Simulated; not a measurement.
Quadrupolar parameters in Ba3MgTa2O9

The cell is an entry of the Crystallography Open Database (COD) whose atoms were relaxed with PBE, the cell held.

```cif
data_Ba3MgTa2O9
_symmetry_space_group_name_H-M 'P-3m1'
_symmetry_Int_Tables_number 164
_cell_length_a 5.7738
_cell_length_b 5.7738
_cell_length_c 7.0938
_cell_angle_alpha 90.000
_cell_angle_beta 90.000
_cell_angle_gamma 120.000
loop_
_atom_site_label
_atom_site_type_symbol
_atom_site_symmetry_multiplicity
_atom_site_Wyckoff_symbol
_atom_site_fract_x
_atom_site_fract_y
_atom_site_fract_z
Ba1 Ba 2 d 0.3333 0.6667 0.6636
Ba3 Ba 1 a 0.0000 0.0000 0.0000
Mg Mg 1 b 0.0000 0.0000 0.5000
Ta Ta 2 d 0.3333 0.6667 0.1774
O7 O 3 e 0.5000 0.0000 0.0000
O10 O 6 i 0.1711 0.3422 0.3257
```

One atom of each set is listed.

Computed with an electronic-structure code: DFT, PBE, plane waves and PAW (field gradients read without the response of the frozen cores, which leaves them typically 4 to 6 % off), scalar-relativistic, 420 eV cutoff, Γ-centred 5×5×4 k-points, Fermi–Dirac smearing 0.02 eV.

V_zz is the principal component of the electric field gradient with the largest magnitude, η = (V_xx − V_yy)/V_zz and C_Q = eQV_zz/h. ν_Q = 3|C_Q|/[2I(2I − 1)].

Ba-135: I = 3/2, Q = 153.0 mb; Mg-25: I = 5/2, Q = 199.4 mb; ¹⁸¹Ta: I = 7/2, Q = 3170 mb; ¹⁷O: I = 5/2, Q = -25.58 mb. Q values from Pyykkö, Mol. Phys. 116, 1328 (2018).

Q: What field gradients does the calculation give at each kind of site?

A: 

```json
{"site": "Ba1", "atoms": "2", "first shell": "12 O at 2.89–2.91 Å", "C_Q (MHz)": "2.63", "η": "0.00", "ν_Q (MHz)": "1.32"}
{"site": "Ba3", "atoms": "1", "first shell": "12 O at 2.87–2.89 Å", "C_Q (MHz)": "-3.56", "η": "0.00", "ν_Q (MHz)": "1.78"}
{"site": "Mg", "atoms": "1", "first shell": "6 O at 2.11 Å", "C_Q (MHz)": "-0.625", "η": "0.00", "ν_Q (MHz)": "0.094"}
{"site": "Ta", "atoms": "2", "first shell": "6 O at 1.93–2.09 Å", "C_Q (MHz)": "208", "η": "0.00", "ν_Q (MHz)": "14.8"}
{"site": "O7", "atoms": "3", "first shell": "2 Ta at 2.09 Å, angle 180°; also 4 Ba at 2.89–2.91 Å", "C_Q (MHz)": "-1.39", "η": "0.03", "ν_Q (MHz)": "0.209"}
{"site": "O10", "atoms": "6", "first shell": "1 Ta at 1.93 Å, 1 Mg at 2.11 Å, angle 177°; also 4 Ba at 2.87–2.89 Å", "C_Q (MHz)": "-0.278", "η": "0.57", "ν_Q (MHz)": "0.042"}
```

An axis of threefold or higher order runs through Ba1, Ba3, Mg and Ta, so V_zz lies along it and η is zero.

Without spin–orbit coupling the gradients at and beside Ta can be off by some per cent, at some sites by more.

Run time: the run behind this (15 atoms in its input) needed 65 s (wall time) on one thread of Intel Xeon 6975P-C (Granite Rapids), with a peak memory of 0.62 GiB. Command: `dft run input.yaml --threads 1 --pin off --max-ram 3072MiB --backend cpu --events-out ev --progress --plain --runs-dir out`. The host was shared, and the program was a development build.
